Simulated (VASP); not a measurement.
Input of a VASP 6.6.1 run:

File INCAR:

```
  PREC = Accurate
  ENCUT = 520
  EDIFF = 1E-8
  ISMEAR = -1
  SIGMA = 0.05
  LREAL = F
  LASPH = T
  NELM = 100
  ALGO = Fast
  ISIF = 2
  LWAVE = F
  LCHARG = F
  GGA = PE
  LEFG = T
  NBANDS = 30
```

File KPOINTS:

```
Automatic mesh
0
Gamma
  9 9 9
  0.5 0.5 0.5
```

POSCAR

```
CuAu3
1.0
    3.9800000000      0.0000000000      0.0000000000
    0.0000000000      3.9800000000      0.0000000000
    0.0000000000      0.0000000000      3.9800000000
Cu Au
1 3
Direct
    0.0000000000      0.0000000000      0.0000000000
    0.0000000000      0.5000000000      0.5000000000
    0.5000000000      0.0000000000      0.5000000000
    0.5000000000      0.5000000000      0.0000000000
```

Potentials or basis: VASP PAW PBE potentials, release 64 (Cu, Au).

Launch:

```sh
$ cat potpaw_PBE.64/Cu/POTCAR potpaw_PBE.64/Au/POTCAR > POTCAR
$ mpirun -np 1 vasp_std > vasp.out
```

What does it give for the band gap on the k mesh?

None (metal or under the smearing width).

What does it give for the pressure?

7.9 GPa.

Electric field gradients, principal values (V/Å²):
| atom | Vxx | Vyy | Vzz |
| --- | --- | --- | --- |
| 1 Cu | 0.000 | 0.000 | 0.000 |
| 2 Au | 38.625 | 38.625 | -77.250 |
| 3 Au | 38.625 | 38.625 | -77.250 |
| 4 Au | 38.625 | 38.625 | -77.250 |

The run has no spin-orbit coupling, so splittings on Au are missing.

Time and hardware: the VASP run behind this (4 atoms in its input) took 60 s of wall time on one MPI rank of Intel Xeon Platinum 8488C (Sapphire Rapids). The host was shared with other jobs.
